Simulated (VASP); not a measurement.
# AlAs (F-43m) in VASP: further runs, part 2 of 2

VASP 6.6.1. Earlier steps stand in the parts before.

## 4. Optical spectrum, PBE

File INCAR:

```
SYSTEM = AlAs
PREC = Accurate
ENCUT = 520
EDIFF = 1E-7
ISMEAR = 0
SIGMA = 0.03
LREAL = .False.
LASPH = .True.
NELM = 80
ALGO = Fast
ISIF = 2
LWAVE = .False.
LCHARG = .False.
GGA = PE
LOPTICS = .True.
NBANDS = 52
NEDOS = 2000
CSHIFT = 0.05
```

File KPOINTS:

```
Automatic mesh
0
Gamma
  8 8 8
  0 0 0
```

File POSCAR:

```
AlAs                                    
1.0
    0.0000000000      2.8408844733      2.8408844733
    2.8408844733      0.0000000000      2.8408844733
    2.8408844733      2.8408844733      0.0000000000
  Al              As            
     1     1
Direct
     0.0000000000000000    0.0000000000000000    0.0000000000000000
     0.2500000000000000    0.2500000000000000    0.2500000000000000
```

Potentials or basis: VASP PAW PBE potentials, release 64 (Al, As).

Command:

```bash
> cat potpaw_PBE.64/Al/POTCAR potpaw_PBE.64/As/POTCAR > POTCAR
> mpirun -np 1 vasp_std > vasp.out
```

OUTCAR:

```text
SYSTEM = AlAs
   PREC = Accurate
   ENCUT = 520
   EDIFF = 1E-7
   ISMEAR = 0
   LREAL = .False.
   LASPH = .True.
   NELM = 80
   ISIF = 2
   GGA = PE

 ion  position               nearest neighbor table
   1  0.000  0.000  0.000-   2 2.46   2 2.46   2 2.46   2 2.46
   2  0.250  0.250  0.250-   1 2.46   1 2.46   1 2.46   1 2.46

  LATTYP: Found a face centered cubic cell.
 ALAT       =     5.6817689466

  Lattice vectors:

 A1 = (   0.0000000000,   2.8408844733,   2.8408844733)
 A2 = (   2.8408844733,   0.0000000000,   2.8408844733)
 A3 = (   2.8408844733,   2.8408844733,   0.0000000000)

Analysis of symmetry for initial positions (statically):
=====================================================================
 Subroutine PRICEL returns:
 Original cell was already a primitive cell.

 Routine SETGRP: Setting up the symmetry group for a
 face centered cubic supercell.

 Subroutine GETGRP returns: Found 24 space group operations
 (whereof 24 operations were pure point group operations)
 out of a pool of 48 trial point group operations.

The static configuration has the point symmetry T_d .

Analysis of symmetry for dynamics (positions and initial velocities):
=====================================================================
 Subroutine PRICEL returns:
 Original cell was already a primitive cell.

 Routine SETGRP: Setting up the symmetry group for a
 face centered cubic supercell.

 Subroutine GETGRP returns: Found 24 space group operations
 (whereof 24 operations were pure point group operations)
 out of a pool of 48 trial point group operations.

The dynamic configuration has the point symmetry T_d .

 Subroutine INISYM returns: Found 24 space group operations
 (whereof 24 operations are pure point group operations),
 and found     1 'primitive' translations

----------------------------------------------------------------------------------------

                                     Primitive cell

  volume of cell :      45.8554

  direct lattice vectors                    reciprocal lattice vectors
     0.000000000  2.840884473  2.840884473    -0.176001525  0.176001525  0.176001525
     2.840884473  0.000000000  2.840884473     0.176001525 -0.176001525  0.176001525
     2.840884473  2.840884473  0.000000000     0.176001525  0.176001525 -0.176001525

  length of vectors
[... 133 lines left out ...]
 E-fermi :   3.9260     XC(G=0):  -8.9985

 val. band max:        3.7956335580   @ k =   0.0000   0.0000   0.0000
 cond. band min:       5.2494804469   @ k =   0.5000   0.5000   0.0000
 fundamental gap:      1.4538468889
 Fermi energy:         3.9259628306

 k-point     1 :       0.0000    0.0000    0.0000
  band No.  band energies     occupation
      1      -8.0073      2.00000
      2       3.7956      2.00000
      3       3.7956      2.00000
      4       3.7956      2.00000
      5       5.7687      0.00000
      6       8.0638      0.00000
[... 433 lines left out ...]
      3       1.1331      2.00000
      4       2.2720      2.00000
      5       7.4388      0.00000
      6       8.0293      0.00000
[... 8 lines left out ...]
     15      21.9158      0.00000
     16      22.2466      0.00000

 [... further k-points ...]

 [bands above 16 left out]

------------------------ aborting loop because EDIFF is reached ----------------------------------------

  FORCE on cell =-STRESS in cart. coord.  units (eV):
  Direction    XX          YY          ZZ          XY          YZ          ZX
  --------------------------------------------------------------------------------------
  -------------------------------------------------------------------------------------
  Total        0.5477620      0.5477620      0.5477620     -0.0000000      0.0000000      0.0000000
  in kB       19.1386701     19.1386701     19.1386701     -0.0000000      0.0000000      0.0000000
  external PRESSURE =      19.1386701 kB  Pullay stress =       0.0000000 kB

 VOLUME and BASIS-vectors are now :
 -----------------------------------------------------------------------------
  energy-cutoff  :      520.00
  volume of cell :       45.86
      direct lattice vectors                 reciprocal lattice vectors
     0.000000000  2.840884473  2.840884473    -0.176001525  0.176001525  0.176001525
     2.840884473  0.000000000  2.840884473     0.176001525 -0.176001525  0.176001525
     2.840884473  2.840884473  0.000000000     0.176001525  0.176001525 -0.176001525

 POSITION                                       TOTAL-FORCE (eV/Angst)
 -----------------------------------------------------------------------------------
      0.00000      0.00000      0.00000         0.000000      0.000000     -0.000000
      1.42044      1.42044      1.42044        -0.000000     -0.000000      0.000000
 -----------------------------------------------------------------------------------
    total drift:                               -0.000000     -0.000000     -0.000000

  FREE ENERGIE OF THE ION-ELECTRON SYSTEM (eV)
  ---------------------------------------------------
  free  energy   TOTEN  =        -9.3807900506 eV

  energy  without entropy=       -9.3807900506  energy(sigma->0) =       -9.38079005

 electrical conductivity sigma (Mega S m-1) (frequency dependency in vasprun.xml)
  --------------------------------------------------------------------------------------
       0.000       0.000       0.000
       0.000       0.000       0.000
      -0.000       0.000       0.000

  frequency dependent IMAGINARY DIELECTRIC FUNCTION (independent particle, no local field effects) density-density
     E(ev)      X         Y         Z        XY        YZ        ZX
  --------------------------------------------------------------------------------------------------------------
     0.00000     0.00000     0.00000     0.00000     0.00000     0.00000     0.00000
     0.76319     0.05180     0.05180     0.05180     0.00000     0.00000    -0.00000
     1.52638     0.18346     0.18346     0.18346     0.00000     0.00000    -0.00000
     2.28956     0.54456     0.54456     0.54456     0.00000     0.00000    -0.00000
     3.05275    15.94066    15.94066    15.94066     0.00000     0.00000     0.00000
     3.81594    29.34183    29.34183    29.34183    -0.00000    -0.00000    -0.00000
[... 92 lines left out ...]
    74.79243     0.00006     0.00006     0.00006     0.00000     0.00000     0.00000
    75.55562     0.00006     0.00006     0.00006     0.00000     0.00000     0.00000

  frequency dependent      REAL DIELECTRIC FUNCTION (independent particle, no local field effects) density-density
     E(ev)        X           Y           Z          XY          YZ          ZX
  --------------------------------------------------------------------------------------------------------------
     0.00000    10.41609    10.41609    10.41609     0.00000     0.00000    -0.00000
     0.76319    10.78826    10.78826    10.78826     0.00000    -0.00000    -0.00000
     1.52638    12.31232    12.31232    12.31232    -0.00000    -0.00000    -0.00000
     2.28956    14.47419    14.47419    14.47419    -0.00000    -0.00000    -0.00000
     3.05275     4.23402     4.23402     4.23402     0.00000     0.00000    -0.00000
     3.81594    26.81156    26.81156    26.81156     0.00000     0.00000     0.00000
[... 92 lines left out ...]
    74.79243     0.95637     0.95637     0.95637     0.00000     0.00000     0.00000
    75.55562     0.95727     0.95727     0.95727     0.00000     0.00000     0.00000

  frequency dependent IMAGINARY DIELECTRIC FUNCTION (independent particle, no local field effects) current-current
     E(ev)      X         Y         Z        XY        YZ        ZX
  --------------------------------------------------------------------------------------------------------------
     0.00000    24.68079    24.68079    24.68079     0.00000    -0.00000     0.00000
     0.76319     1.33441     1.33441     1.33441     0.00000    -0.00000     0.00000
     1.52638     0.92484     0.92484     0.92484     0.00000    -0.00000     0.00000
     2.28956     1.13310     1.13310     1.13310     0.00000    -0.00000     0.00000
     3.05275    15.99913    15.99913    15.99913     0.00000     0.00000     0.00000
     3.81594    30.05107    30.05107    30.05107    -0.00000     0.00000     0.00000
[... 92 lines left out ...]
    74.79243     0.00000     0.00000     0.00000    -0.00000     0.00000    -0.00000
    75.55562     0.00000     0.00000     0.00000    -0.00000     0.00000    -0.00000

  frequency dependent      REAL DIELECTRIC FUNCTION (independent particle, no local field effects) current-current
     E(ev)        X           Y           Z          XY          YZ          ZX
  --------------------------------------------------------------------------------------------------------------
     0.00000    10.41112    10.41112    10.41112     0.00000     0.00000    -0.00000
     0.76319    10.78176    10.78176    10.78176     0.00000     0.00000    -0.00000
     1.52638    12.30141    12.30141    12.30141     0.00000     0.00000    -0.00000
     2.28956    14.45423    14.45423    14.45423     0.00000     0.00000    -0.00000
     3.05275     3.68706     3.68706     3.68706    -0.00000     0.00000    -0.00000
     3.81594    26.02307    26.02307    26.02307     0.00000     0.00000    -0.00000
[... 92 lines left out ...]
    74.79243     0.95638     0.95638     0.95638    -0.00000    -0.00000     0.00000
    75.55562     0.95728     0.95728     0.95728    -0.00000    -0.00000     0.00000
```

stdout:

```text
POSCAR found type information on POSCAR AlAs
 POSCAR found :  2 types and       2 ions
 scaLAPACK will be used
 LDA part: xc-table for (Slater+PW92), standard interpolation
 POSCAR, INCAR and KPOINTS ok, starting setup
 FFT: planning ... GRIDC
 FFT: planning ... GRID_SOFT
 FFT: planning ... GRID
 WAVECAR not read
 entering main loop
 optical routines
 imaginary and real dielectric function
 recalculating local potential from charge density
 direction            1
 direction            2
 direction            3
```

Wall time 36 s (1 thread of AMD EPYC 9R45 (Zen 5), shared host); peak memory 0.18 GiB.

Results:

```
Free energy            : -9.3808 eV
Pressure               : 1.9 GPa
Band gap on the k mesh : 1.45 eV, indirect (least direct gap 1.97 eV)
```

Dielectric function (mean over the directions given):
| energy (eV) | real part | imaginary part |
| --- | --- | --- |
| 0.31 | 10.47 | 0.02 |
| 0.76 | 10.79 | 0.05 |
| 1.30 | 11.65 | 0.12 |
| 1.76 | 13.50 | 0.42 |
| 2.29 | 14.47 | 0.54 |
| 2.82 | 29.73 | 9.32 |
| 3.28 | 13.51 | 2.42 |
| 3.82 | 26.81 | 29.34 |
| 4.27 | -23.61 | 22.50 |
| 4.81 | 1.60 | 9.90 |
| 5.34 | 5.60 | 17.35 |
| 5.80 | -11.90 | 14.81 |
| 6.33 | -5.48 | 5.41 |
| 6.87 | -3.99 | 3.88 |
| 7.33 | -5.09 | 1.91 |
| 7.86 | -2.81 | 2.52 |
| 8.32 | -3.67 | 3.51 |
| 8.85 | -3.14 | 1.69 |
| 9.39 | -3.13 | 1.29 |
| 9.85 | -1.96 | 1.03 |
| 10.38 | -2.06 | 1.37 |
| 10.84 | -1.59 | 0.35 |
| 11.37 | -1.11 | 0.81 |
| 11.91 | -1.16 | 0.35 |
| 12.36 | -0.72 | 0.26 |
| 12.90 | -0.51 | 0.38 |
| 13.43 | -0.31 | 0.34 |
| 13.89 | -0.40 | 0.24 |
| 14.42 | -0.20 | 0.22 |
| 14.88 | -0.26 | 0.37 |
| 15.42 | -0.18 | 0.23 |
| 15.95 | -0.13 | 0.28 |
| 16.41 | 0.02 | 0.16 |
| 16.94 | 0.06 | 0.19 |
| 17.40 | 0.21 | 0.17 |
| 17.93 | 0.23 | 0.25 |
| 18.47 | 0.20 | 0.13 |
| 18.93 | 0.18 | 0.09 |
| 19.46 | 0.30 | 0.06 |
| 20.00 | 0.39 | 0.12 |

Caveat: spectra need much finer meshes, so this one isn't converged; independent-particle spectra lack excitons. Expect the measured gap to be larger: semilocal functionals such as PBE lack the derivative discontinuity.

## 5. How close it comes

Step 3. Against the measured high-frequency dielectric constant of AlAs, 8.16 (a printed reference work, textbook), the calculated 9.36 is off by +14.7 %.
